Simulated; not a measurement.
Input and command of a calculation (plane waves; scalar-relativistic PAW potentials unless the input names others):

```yaml
crystal:
  lattice:
    - [3.7885357293, 0.0287894856, -0.1576889159]
    - [-1.8693354388, 3.4892128134, 0.0418551339]
    - [-0.2605275108, -0.0705664364, 6.3053637531]
  atoms:
    - { symbol: Si, position: [0.6420638726, 0.3192278559, 0.8586310102], spin: 0.2 }
    - { symbol: Si, position: [0.2868038878, 0.6275843892, 0.3920411829], spin: 0.2 }
    - { symbol: Ge, position: [0.715268097, 0.3773340953, 0.5068357534], spin: 0.2 }
    - { symbol: Ge, position: [0.3558641426, 0.6758536596, -0.0075099466], spin: 0.2 }
basis:
  ecutwfc: 420
kpoints:
  mp_grid: { grid: [12, 12, 6] }
hamiltonian:
  xc: pbesol
scf:
  occupations: { method: gaussian, width: 0.03 }
output:
  forces: true
  eigenvalues: true
  stress: true
magnetization:
  spin_polarized: true
```

```bash
dft run input.yaml --threads 2 --pin off --max-ram 5120MiB --backend cpu --events-out ev --progress --plain --runs-dir out
```

Abridged log:
```
Basis set: ecut = 420 eV, 1643 PW (Γ), exchange–correlation on 54×54×90 points (8 copies of the dense FFT grid, shifted against one another)
Bands: 23, of which v1, the nominal top of the filled ones, is band 18 counted from 1 (17 counted from 0)
Symmetry: 1 space group operations
k-points: 436 of 864 (time reversal used)
SCF iter   1: F=—  HF=-9748.933784 eV  |F-HF|=—  |Δ(HF+E_count)|=         —  Δρ=2.62e-2 (↑2.39e-2 ↓2.62e-2) dr2=1.22e0  dr2_m=1.66e-1  M=0.027 μB ∫|m|=0.052 μB  β_m=0.30  ethr=3.10e-3  ⟨swp⟩=6.5  Hψ=98017  notcnv=0
spin=Collinear: Kerker preconditioning applied to the charge; magnetization (m = ρ↑ − ρ↓) channel mixes plain (no charge-response kernel on spin).
SCF iter   2: F=—  HF=-9748.841953 eV  |F-HF|=—  |Δ(HF+E_count)|=   9.18e-2  Δρ=2.00e-2 (↑1.79e-2 ↓2.00e-2) dr2=7.81e-1  dr2_m=8.38e-2  M=0.018 μB ∫|m|=0.039 μB  β_m=0.30  ethr=3.10e-3  ⟨swp⟩=1.0  Hψ=27032  notcnv=0
SCF iter   3: F=—  HF=-9748.649764 eV  |F-HF|=—  |Δ(HF+E_count)|=   1.92e-1  Δρ=9.00e-3 (↑6.75e-3 ↓9.00e-3) dr2=4.09e-2  dr2_m=4.10e-2  M=0.017 μB ∫|m|=0.032 μB  β_m=0.30  ethr=2.17e-3  ⟨swp⟩=2.3  Hψ=28903  notcnv=0
SCF iter   4: F=—  HF=-9748.649852 eV  |F-HF|=—  |Δ(HF+E_count)|=   8.79e-5  Δρ=5.84e-3 (↑5.29e-3 ↓5.84e-3) dr2=2.06e-2  dr2_m=2.04e-2  M=0.014 μB ∫|m|=0.026 μB  β_m=0.30  ethr=1.14e-4  ⟨swp⟩=2.1  Hψ=38739  notcnv=0  defer=841
SCF iter   5: F=—  HF=-9748.653805 eV  |F-HF|=—  |Δ(HF+E_count)|=   3.95e-3  Δρ=4.01e-3 (↑4.01e-3 ↓3.54e-3) dr2=4.48e-3  dr2_m=1.01e-2  M=0.012 μB ∫|m|=0.021 μB  β_m=0.30  ethr=5.73e-5  ⟨swp⟩=2.9  Hψ=37471  notcnv=0  defer=841
SCF iter   6: F=—  HF=-9748.655597 eV  |F-HF|=—  |Δ(HF+E_count)|=   1.79e-3  Δρ=2.61e-3 (↑2.61e-3 ↓2.58e-3) dr2=7.63e-4  dr2_m=5.04e-3  M=0.009 μB ∫|m|=0.017 μB  β_m=0.30  ethr=1.24e-5  ⟨swp⟩=2.0  Hψ=36121  notcnv=0  defer=841
SCF iter   7: F=—  HF=-9748.656280 eV  |F-HF|=—  |Δ(HF+E_count)|=   6.83e-4  Δρ=1.92e-3 (↑1.73e-3 ↓1.92e-3) dr2=1.17e-4  dr2_m=2.51e-3  M=0.007 μB ∫|m|=0.014 μB  β_m=0.30  ethr=2.12e-6  ⟨swp⟩=2.5  Hψ=32758  notcnv=0  defer=841
Mixer restart at iter 7: flushing history
spin-set hold released at iteration 7 (site moments contracting): the magnetisation degrees of freedom join the quasi-Newton model from the next iteration; the mixer history was flushed
SCF iter   8: F=—  HF=-9748.656490 eV  |F-HF|=—  |Δ(HF+E_count)|=   2.10e-4  Δρ=1.30e-3 (↑1.27e-3 ↓1.30e-3) dr2=7.72e-5  dr2_m=1.25e-3  M=0.006 μB ∫|m|=0.011 μB  β_m=0.64  ethr=3.26e-7  ⟨swp⟩=2.0  Hψ=27935  notcnv=0  defer=841
SCF iter   9: F=—  HF=-9748.656847 eV  |F-HF|=—  |Δ(HF+E_count)|=   3.58e-4  Δρ=1.19e-4 (↑8.05e-5 ↓1.19e-4) dr2=1.73e-5  dr2_m=4.01e-6  M=0.001 μB ∫|m|=0.003 μB  β_m=0.58  ethr=2.14e-7  ⟨swp⟩=2.5  Hψ=37232  notcnv=0  defer=841
SCF iter  10: F=—  HF=-9748.656830 eV  |F-HF|=—  |Δ(HF+E_count)|=   1.73e-5  Δρ=4.74e-5 (↑4.74e-5 ↓4.30e-5) dr2=6.30e-6  dr2_m=8.88e-7  M=0.001 μB ∫|m|=0.002 μB  β_m=0.79  ethr=4.79e-8  ⟨swp⟩=2.0  Hψ=32654  notcnv=0  defer=841
SCF iter  11: F=—  HF=-9748.656836 eV  |F-HF|=—  |Δ(HF+E_count)|=   6.18e-6  Δρ=1.38e-5 (↑1.37e-5 ↓1.38e-5) dr2=1.27e-6  dr2_m=3.55e-8  M=0.000 μB ∫|m|=0.000 μB  β_m=0.89  ethr=1.75e-8  ⟨swp⟩=2.0  Hψ=26134  notcnv=0  defer=841
SCF iter  12: F=—  HF=-9748.656837 eV  |F-HF|=—  |Δ(HF+E_count)|=   6.28e-7  Δρ=4.90e-6 (↑4.90e-6 ↓4.41e-6) dr2=1.28e-7  dr2_m=5.97e-9  M= 0.000 μB ∫|m|=0.000 μB  β_m=0.95  ethr=3.54e-9  ⟨swp⟩=2.0  Hψ=26098  notcnv=0  defer=841
SCF iter  13: F=—  HF=-9748.656837 eV  |F-HF|=—  |Δ(HF+E_count)|=   4.39e-8  Δρ=3.01e-6 (↑3.01e-6 ↓2.91e-6) dr2=3.14e-8  dr2_m=1.19e-9  M= 0.000 μB ∫|m|=0.000 μB  β_m=0.78  ethr=2.78e-10  ⟨swp⟩=9.1  Hψ=78428  notcnv=0
SCF iter  14: F=—  HF=-9748.656837 eV  |F-HF|=—  |Δ(HF+E_count)|=   2.08e-8  Δρ=1.02e-6 (↑8.32e-7 ↓1.02e-6) dr2=3.93e-9  dr2_m=2.96e-10  M= 0.000 μB ∫|m|=0.000 μB  β_m=0.89  ethr=8.72e-11  ⟨swp⟩=3.1  Hψ=55065  notcnv=0
SCF iter  15: F=-9748.656837 eV  HF=-9748.656837 eV  |F-HF|=6.73e-11  |Δ(HF+E_count)|=   1.57e-9  Δρ=2.17e-7 (↑2.12e-7 ↓2.17e-7) dr2=3.69e-10  dr2_m=6.59e-12  M=0.000 μB ∫|m|=0.000 μB  ethr=1.09e-11  ⟨swp⟩=3.0  Hψ=46307  notcnv=0
SCF 1 converged in 15 iterations: F = -9748.656837 eV  dr2 = 3.69e-10
WARN: the starting moments were not kept: the SCF closed with an absolute magnetisation of 4.0e-6 μB, where they sum to 0.8 μB in size (4 sites). That is at most 0.1 of that sum. Measured as dr2_m measures the in/out step, that magnetisation stands 1.0e-12 eV from none, at or under the dr2_threshold of 1.0e-7 eV: it is no larger than a step whose dr2_m would equal this threshold. The system may hold no moment; this SCF shows only that its start led to no more than that. To try another start: raise the starting moments (crystal.atoms[].spin, magnetization.per_species, magnetization.initial_magn ...
SCF converged after 15 iterations
Magnetization: 0.0000 μB (18.0000 up, 18.0000 down)
Absolute magnetization: 0.0000 μB (∫|ρ↑−ρ↓|, with the PAW one-centre terms)
Spin contamination: 0.0000 ħ² per cell (⟨S²⟩ above its minimum at these occupations)
Per-site moments (μB) at R_I (Å): [(8.05367939e-7, 0.92986018), (3.35043865e-7, 0.86873738), (-1.43233461e-7, 0.86873738), (-4.17896131e-7, 0.96837947)]
Free energy (F): -9748.656837 eV
Harris-Foulkes:  -9748.656837 eV  (|F-HF|=6.73e-11)
Internal energy: -9748.656535 eV  (E = F + TS)
E sigma→0 (E₀):  -9748.656686 eV
Entropy (-TS):   -0.000302 eV (-0.075 meV/atom)
Fermi energy:    7.830134 eV
--- Forces (eV/Å), atoms counted from 1 ---
  atom   1  Si     0.88090252     0.05911838     1.76157452
  atom   2  Si     3.22871151     3.09627964    -2.52331683
  atom   3  Ge    -3.00306409    -2.91691094     0.02035890
  atom   4  Ge    -1.10654910    -0.23848726     0.74138531
--- Stress (GPa, compression-positive) ---
       10.964755       1.826279      -1.843792
        1.826279      -3.633695      -2.633523
       -1.843792      -2.633523       6.400935
  P = ⅓ Tr σ = 4.5773 GPa (45.773 kbar)
```

Apart from outputs and empty bands, the input differs from a reference run on usual settings in magnetization: not typed → {"spin_polarized": true} (small starting moments). The reference, at the same geometry (not necessarily relaxed), gave pressure 4.58 GPa, largest force 5.136 eV/Å, no gap on the mesh. This run converged in 15 SCF iterations (reference: 9) with an energy at zero smearing within 0.01 meV/atom of the reference's, pressure 4.58 GPa, largest force 5.136 eV/Å, no gap on the mesh.

It took 110 s on 2 threads of Intel(R) Xeon(R) Platinum 8259CL CPU @ 2.50GHz (Skylake/Cascade Lake), on a shared host, peak memory 1.4 GiB.